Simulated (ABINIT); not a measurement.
Runs of ABINIT 10.8.3 (patched build) on TePt. The structure is trigonal, space group R-3m (No. 166). Conventional cell: a = 3.963 Å, b = 3.963 Å, c = 19.983 Å, α = 90.00°, β = 90.00°, γ = 120.00°. Pt (site symmetry 3m) is surrounded by 3 Te at 2.59 Å and 3 Pt at 2.72 Å. Te (site symmetry 3m) is surrounded by 3 Pt at 2.59 Å. 

| level | potentials or basis | k mesh | cutoff (eV) | fine-grid cutoff | mesh quality | gap on the mesh (eV) | pressure (GPa) | largest force (eV/Å) |
| --- | --- | --- | --- | --- | --- | --- | --- | --- |
| LDA | JTH PAW LDA v2.0 | 6 × 6 × 6 | 544 | 1088.46 eV | not flagged | none | -1.4 | 0.47 |
| PBEsol | JTH PAW PBE v2.0 | 3 × 3 × 3 | 435 | 870.764 eV | coarse | none | 1.6 | 0.32 |
| r2SCAN | JTH PAW PBE v2.0 | 3 × 3 × 3 | 517 | 1034.03 eV | coarse | none | 4.3 | (a) |
| LDA | JTH PAW LDA v2.0 | 3 × 3 × 3 | 544 | 1088.46 eV | coarse | none | -1.4 | 0.32 |
| PBEsol | JTH PAW PBE v2.0 | 5 × 5 × 5 | 435 | 870.764 eV | coarse | none | 1.4 | 0.44 |
| PBEsol | JTH PAW PBE v2.0 | 6 × 6 × 6 | 435 | 870.764 eV | not flagged | none | 1.6 | 0.47 |
| LDA | JTH PAW LDA v2.0 | 5 × 5 × 5 | 544 | 1088.46 eV | coarse | none | -1.6 | 0.44 |

Alike in all rows: task single point; no spin polarisation; cell as given; smearing fermi-dirac 0.05 eV.

Question: Fill in the values left out.

Answer: (a) 0.33.

Caveats: some runs use coarse meshes; the PAW data sets were made with another functional, which shifts forces and pressure a little (some runs).

A k mesh can miss the band edges, and the runs leave out spin-orbit coupling on Pt, Te.

A gap of «none» marks a metal or a gap under the smearing width.

Runs at the PBE level aren't shown here.

Wall times with 4 atoms in the input: PBEsol single point (3 runs), 46 s to 2.5 min each; LDA single point (3 runs), 35 s to 3.3 min each; r2SCAN single point, 2.3 min. They ran on one thread of Arm Neoverse V1. Launch command: `abinit run.abi > log 2>&1`. Each time covers all that its run computed. The hosts were shared with other jobs, which can slow a run.
